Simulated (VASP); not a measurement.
Crystal: Ti3Sn.

```
Ti Sn
1.0
     2.86638   -5.24855    0.00000
     2.86638    5.24855    0.00000
     0.00000    0.00000    4.74144
Ti Sn
6 2
Direct
  0.17907 0.82093 0.75000
  0.82093 0.17907 0.25000
  0.16799 0.31440 0.75000
  0.31440 0.16799 0.25000
  0.83201 0.68560 0.25000
  0.68560 0.83201 0.75000
  0.66730 0.33270 0.75000
  0.33270 0.66730 0.25000
```

Measurements of this composition are mostly on another form, of space group No. 194.

```yaml
Program: VASP 6.6.1
Task: relaxation of cell and atoms
Functional: LDA
Potentials_or_basis: VASP PAW LDA potentials, release 64 (Ti_sv, Sn_d)
Cutoff: 600 eV
k_mesh: 8 × 8 × 8
Occupations: methfessel-paxton, width 0.1 eV
Spin: no spin polarisation
```

At the start: pressure -7.2 GPa; volume 17.83 Å³/atom.

**Question.** Where does the relaxation end?

**Answer.** Over 10 steps the energy falls by 24.6 meV/atom and the volume is 16.80 Å³/atom (-5.8 %); space group Cmcm (No. 63, to 0.05 Å).

The path:
```tsv
step	energy change (eV)	largest force (eV/Å)	pressure (GPa)	volume (Å³)
1	0.0000	0.1074	-7.17	142.66
2	0.0023	0.0653	8.79	126.81
3	-0.1957	0.0616	-0.08	134.45
4	-0.1957	0.0605	0.07	134.29
5	-0.1964	0.0318	0.08	134.30
6	-0.1967	0.0087	0.08	134.30
7	-0.1967	0.0050	-0.06	134.47
8	-0.1967	0.0055	-0.07	134.44
9	-0.1967	0.0055	-0.06	134.42
10	-0.1967	0.0059	-0.04	134.39
```

Final structure:
```
CELL_PARAMETERS angstrom
2.80944 -5.14653 0.00000
2.80944 5.14653 0.00000
0.00000 0.00000 4.64748
ATOMIC_POSITIONS crystal
Ti 0.17828 0.82172 0.75000
Ti 0.82172 0.17828 0.25000
Ti 0.16729 0.31296 0.75000
Ti 0.31296 0.16729 0.25000
Ti 0.83271 0.68704 0.25000
Ti 0.68704 0.83271 0.75000
Sn 0.66727 0.33273 0.75000
Sn 0.33273 0.66727 0.25000
```

The LDA cell relaxation behind this (8 atoms in its input) took 28 min of wall time on 4 MPI ranks of Intel Xeon Platinum 8559C (Emerald Rapids). Launch command: `mpirun -np 4 vasp_std > vasp.out`. The host was shared with other jobs, which can slow a run.
